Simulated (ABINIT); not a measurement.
# MnCuO2 (Crednerite) (C2/m) in ABINIT: phonons with LDA

Aim: the phonons of MnCuO2 (Crednerite) with LDA.

The COD entry that gives the cell may itself be a prediction, so a difference from it is no test against experiment.

Everything below comes from runs of ABINIT 10.8.3 (patched build). Logs are shortened: lines on timing, memory, paths and dates and some standing lists are left out, and cuts for length are marked. The log counts tension as positive stress, the text compression.

## (1) The structure

It takes space group C2/m (No. 12, monoclinic). The conventional cell has a = 5.530 Å, b = 2.884 Å, c = 5.898 Å, α = 90.00°, β = 104.60°, γ = 90.00°. Around Cu (site symmetry 2/m) lie 2 O at 2.04 Å. Mn (site symmetry 2/m) has 4 O at 1.79 Å as nearest neighbours. O (site symmetry m) has 2 Mn at 1.79 Å and 1 Cu at 2.04 Å as nearest neighbours.

## (2) Phonons, LDA, collinear spin, ferromagnetic start

run.abi

```
# Datasets
ndtset 2

# Pseudopotentials
pp_dirpath "./"
pseudos "Cu.LDA_PW-JTH.xml, Mn.LDA_PW-JTH.xml, O.LDA_PW-JTH.xml"

# Structure
acell 5.8929735895 5.8929735895 11.145604683
rprim
     0.8866648824    -0.4624125716     0.0000000000
     0.8866648824     0.4624125716     0.0000000000
    -0.2520693582     0.0000000000     0.9677091705
ntypat 3
znucl 29 25 8
natom 4
typat 1 2 3 3
chkprim 0
chksymtnons 0
tolsym 1.0e-6
xred
            1/2            1/2            1/2
            0.0            0.0            0.0
   0.5840000000   0.5840000000   0.8570000000
   0.4160000000   0.4160000000   0.1430000000

# Plane-wave basis
ecut 26.0
pawecutdg 48.0

# k points
ngkpt 8 8 4
nshiftk 1
shiftk 0.0 0.0 0.0

# Exchange and correlation
ixc 7

# Bands and occupations
nband 33
occopt 3
tsmear 0.00183747

# Spin
nsppol 2
spinat
     0.0000000000     0.0000000000     0.6000000000
     0.0000000000     0.0000000000     4.0000000000
     0.0000000000     0.0000000000     0.0000000000
     0.0000000000     0.0000000000     0.0000000000

# SCF cycle
nstep 80

# Output
prteig 0
prtebands 0
prtwf 0
prtden 0
prtpot 0

# Dataset 1: ground state
kptopt1 1
tolvrs1 1.0e-11
prtwf1 1
tolwfr1 1.0e-14
nbdbuf1 4
nline1 6

# Dataset 2: response at q = 0 to atomic displacements
rfphon2 1
rfatpol2 1 4
rfdir2 1 1 1
getwfk2 1
kptopt2 2
nqpt2 1
qpt2 0.0 0.0 0.0
tolvrs2 1.0e-8
```

mrgddb.in

```
merged_DDB
MnCuO2
2
runo_DS1_DDB
runo_DS2_DDB
```

anaddb.abi

```
ddb_filepath "merged_DDB"
output_file "anaddb.abo"
outdata_prefix "ana"
asr 1
chneut 0
dipdip 0
dieflag 0
enunit 0
eivec 0
nph1l 1
qph1l 0.0 0.0 0.0 1.0
```

Potentials or basis: JTH PAW LDA v2.0.

On the command line:

```
> mpirun --bind-to none -np 4 abinit run.abi > log 2>&1
> mrgddb < mrgddb.in > mrgddb.log 2>&1
> anaddb anaddb.abi > anaddb.log 2>&1
```

run.abo:

```text
.Version 10.8.3 of ABINIT
 DATASET    1 : space group C2/m (# 12); Bravais mC (1-face-center monocl.)
================================================================================
 Values of the parameters that define the memory need for DATASET  1.
     intxc =       0    ionmov =       0      iscf =      17    lmnmax =      18
     lnmax =       6     mgfft =      54  mpssoang =       3    mqgrid =    3364
     natom =       4  nloc_mem =       2    nspden =       2   nspinor =       1
    nsppol =       2      nsym =       4    n1xccc =       1    ntypat =       3
    occopt =       3   xclevel =       1
       mpw =        1958          nfft =       48600          nkpt =          78
Pmy_natom=         1
 PAW method is used; the additional fine FFT grid is defined by:
   mgfftf=        72    nfftf =    115200
================================================================================
================================================================================

 DATASET    2 : space group C2/m (# 12); Bravais mC (1-face-center monocl.)
================================================================================
 Values of the parameters that define the memory need for DATASET  2 (RF).
     intxc =       0      iscf =       7    lmnmax =      18     lnmax =       6
     mgfft =      54  mpssoang =       3    mqgrid =    3001     natom =       4
  nloc_mem =       2    nspden =       2   nspinor =       1    nsppol =       2
      nsym =       4    n1xccc =       1    ntypat =       3    occopt =       3
   xclevel =       1
      nfft =       48600          nkpt =         132
Pmy_natom=         1
================================================================================
================================================================================

--------------------------------------------------------------------------------
------------- Echo of variables that govern the present computation ------------
--------------------------------------------------------------------------------
 -outvars: echo values of preprocessed input variables --------
            acell      5.8929735895E+00  5.8929735895E+00  1.1145604683E+01 Bohr
              amu      6.35460000E+01  5.49380500E+01  1.59994000E+01
          chkprim           0
      chksymtnons           0
             ecut      2.60000000E+01 Hartree
           getwfk1          0
           getwfk2          1
             iscf1         17
             iscf2          7
                       outvar_i_n : Printing only first  50 k-points.
              ixc           7
           jdtset        1    2
                       outvar_i_n : Printing only first  50 k-points.
           kptopt1          1
           kptopt2          2
         kptrlatt        8    0    0      0    8    0      0    0    4
          kptrlen      4.35997612E+01
            natom           4
            nband1         33
            nband2         33
           nbdbuf1          4
           nbdbuf2          2
           ndtset           2
[... 980 lines left out ...]
    2)    idir= 3    ipert=   1
    3)    idir= 1    ipert=   2
    4)    idir= 3    ipert=   2
    5)    idir= 1    ipert=   3
    6)    idir= 3    ipert=   3
[... 448 lines left out ...]
 2DEtotal=    0.2349237610E+02 Ha. Also 2DEtotal=    0.639260119996E+03 eV
    (2DErelax=   -2.4501477595E+03 Ha. 2DEnonrelax=    2.4736401356E+03 Ha)
    (  non-var. 2DEtotal :    2.3492127603E+01 Ha)

================================================================================

 ---- first-order wavefunction calculations are completed ----

 ==> Compute Derivative Database <==

  Dynamical matrix, in cartesian coordinates,
   if specified in the inputs, asr has been imposed
     j1       j2             matrix element
  dir pert dir pert     real part    imaginary part

   1    1   1    1         0.0265823131        -0.0000000000
   1    1   3    1        -0.0007679377        -0.0000000000
   1    1   1    2        -0.0021934710         0.0000000000
   1    1   3    2         0.0023160902         0.0000000000
   1    1   1    3        -0.0121944211         0.0000000000
   1    1   3    3        -0.0007740762         0.0000000000
   1    1   1    4        -0.0121944211         0.0000000000
   1    1   3    4        -0.0007740762        -0.0000000000
[... 75 lines left out ...]
   3    4   1    1        -0.0007740766         0.0000000000
   3    4   3    1        -0.0122280772         0.0000000000
   3    4   1    2         0.0725160219         0.0000000000
   3    4   3    2        -0.1048731453        -0.0000000000
   3    4   1    3         0.0394230760         0.0000000000
   3    4   3    3        -0.0216924805         0.0000000000
   3    4   1    4        -0.1111650213        -0.0000000000
   3    4   3    4         0.1387937030        -0.0000000000

  Phonon wavevector (reduced coordinates) :  0.00000  0.00000  0.00000
 Phonon energies in Hartree :
  -5.921641E-04 -3.649810E-04 -3.635630E-06  0.000000E+00  1.428594E-05
   6.644575E-04  7.203020E-04  9.236037E-04  2.930490E-03  2.948151E-03
   3.172878E-03  3.221337E-03
 Phonon frequencies in cm-1    :
  -1.299650E+02 -8.010408E+01 -7.979286E-01  0.000000E+00  3.135402E+00
   1.458316E+02  1.580880E+02  2.027076E+02  6.431683E+02  6.470444E+02
   6.963661E+02  7.070017E+02

== END DATASET(S) ==============================================================
================================================================================

 -outvars: echo values of variables after computation  --------
            acell      5.8929735895E+00  5.8929735895E+00  1.1145604683E+01 Bohr
           etotal1    -3.3528968350E+02
           etotal2     2.3492376104E+01
            fcart1    -0.0000000000E+00 -0.0000000000E+00 -0.0000000000E+00
                      -0.0000000000E+00 -0.0000000000E+00 -0.0000000000E+00
                       5.1425046261E-02  1.5454123921E-18 -9.8397250854E-02
                      -5.1425046261E-02 -1.5454123921E-18  9.8397250854E-02
            fcart2     0.0000000000E+00  0.0000000000E+00  0.0000000000E+00
                       0.0000000000E+00  0.0000000000E+00  0.0000000000E+00
                       0.0000000000E+00  0.0000000000E+00  0.0000000000E+00
                       0.0000000000E+00  0.0000000000E+00  0.0000000000E+00
            rprim      8.8666488240E-01 -4.6241257160E-01  0.0000000000E+00
                       8.8666488240E-01  4.6241257160E-01  0.0000000000E+00
                      -2.5206935820E-01  0.0000000000E+00  9.6770917050E-01
           strten1    -2.3725258569E-04 -5.8495212584E-04  7.5953935846E-05
                       0.0000000000E+00  4.8507831586E-04  0.0000000000E+00
           strten2     0.0000000000E+00  0.0000000000E+00  0.0000000000E+00
                       0.0000000000E+00  0.0000000000E+00  0.0000000000E+00
           xangst      2.0216474614E+00  0.0000000000E+00  2.8537743419E+00
                       0.0000000000E+00  0.0000000000E+00  0.0000000000E+00
                       1.9554137498E+00  2.7130680453E-17  4.8913692219E+00
                       2.0878811730E+00 -2.7130680453E-17  8.1617946177E-01
             xred      5.0000000000E-01  5.0000000000E-01  5.0000000000E-01
                       0.0000000000E+00  0.0000000000E+00  0.0000000000E+00
                       5.8400000000E-01  5.8400000000E-01  8.5700000000E-01
                       4.1600000000E-01  4.1600000000E-01  1.4300000000E-01
 Calculation completed.
```

Run time: 35 min. Hardware: 4 MPI ranks of Arm Neoverse V2, shared host; peak memory 1.6 GiB.

Results:

| Item | Value |
| --- | --- |
| Free energy | -9123.6971 eV |
| Pressure | 7.3 GPa |
| Largest force | 5.709 eV/Å |
| Band gap on the k mesh | none (metal or under the smearing width) |
| Net moment | 3.61 μB per cell |
| Site moments | Cu +0.04; Mn +3.16; O +0.07 μB |
| Highest phonon frequency at Γ | 707 cm⁻¹ |
| Most unstable mode | 130i cm⁻¹ |

Forces on the atoms (eV/Å):
```
Cu   0.000  0.000  0.000
Mn   0.000  0.000  0.000
O    2.644  0.000 -5.060
O   -2.644  0.000  5.060
```

Stress tensor (GPa, compression positive):
```
  6.98   0.00 -14.27
  0.00  17.21   0.00
-14.27   0.00  -2.23
```

Phonon frequencies in cm⁻¹ (negative: imaginary):
```
              q point                                  frequencies
(0.000, 0.000, 0.000)  -130 -80 -1 0 3 146 158 203 643 647 696 707
```

Caveat: the atoms weren't relaxed first, which shifts response properties; the mesh is coarse for a metal's response; some modes are imaginary; the cell is more than 3 GPa from zero pressure, which shifts response properties; small starting moments can end in a higher magnetic state in this program; the cell's inner coordinates are idealised or old, which leaves forces on the atoms; semilocal functionals often make such compounds metallic where correlation or magnetic order opens a gap, which also shifts bond lengths; only a ferromagnetic start was run, and an antiferromagnetic order may lie lower in energy; the atomic spheres overlap.
